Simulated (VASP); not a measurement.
A run of VASP 6.6.1 is set up as follows.

Contents of INCAR:

```
PREC = Accurate
ENCUT = 520
EDIFF = 1E-6
ISMEAR = 0
SIGMA = 0.1
LREAL = Auto
LASPH = T
NELM = 80
ALGO = Fast
ISIF = 2
LWAVE = F
LCHARG = F
GGA = PE
NBANDS = 67
```

The input KPOINTS:

```
Automatic mesh
0
Gamma
  2 2 3
```

Contents of POSCAR:

```
Hf8Si7
1.0
    6.9062790000      0.0000000000      0.0000000000
    0.0000000000      7.5629220000      0.0000000000
    0.0000000000      0.0000000000      5.2361000000
Si Hf
7 8
Direct
   -0.0118093984     -0.0421396651      0.4607515135
    0.4544379108      0.3779655535      0.1352554382
    0.5429625707      0.1265186921      0.8555132637
    0.9675252042      0.3598377717      0.3810431428
    0.0335031353      0.6370007518      0.6234523787
    0.4577573539      0.8726205295      0.1410032276
    0.5479190748      0.6226053898      0.8613034510
    0.1754584488      0.1259447076      0.0978535551
    0.3193939892      0.3774166916      0.6254042131
    0.6655555039      0.1293660043      0.3688302362
    0.8295635030      0.3752097404      0.8769994843
    0.1692759589      0.6266292314      0.1243270755
    0.3340680271      0.8712960414      0.6304679055
    0.6832596830      0.6247049751      0.3719031340
    0.8268564013      0.8764182680      0.9034476041
```

Potentials or basis: VASP PAW PBE potentials, release 64 (Si, Hf_pv).

Run with:

```console
$ cat potpaw_PBE.64/Si/POTCAR potpaw_PBE.64/Hf_pv/POTCAR > POTCAR
$ mpirun -np 1 vasp_std > vasp.out
```

(1) Estimate the largest force.

(2) Predict the pressure.

(3) Predict the band gap on the k mesh.

Answers

(1) 1.039 eV/Å.

(2) -1.2 GPa.

(3) none (metal or under the smearing width).

Caveat: the k mesh is coarse (spacing up to 0.45 Å⁻¹), so the values aren't converged.

The PBE single point behind this (15 atoms in its input) took 2.6 min of wall time on one MPI rank of Intel Xeon Platinum 8488C (Sapphire Rapids). The host was shared with other jobs, which can slow a run.
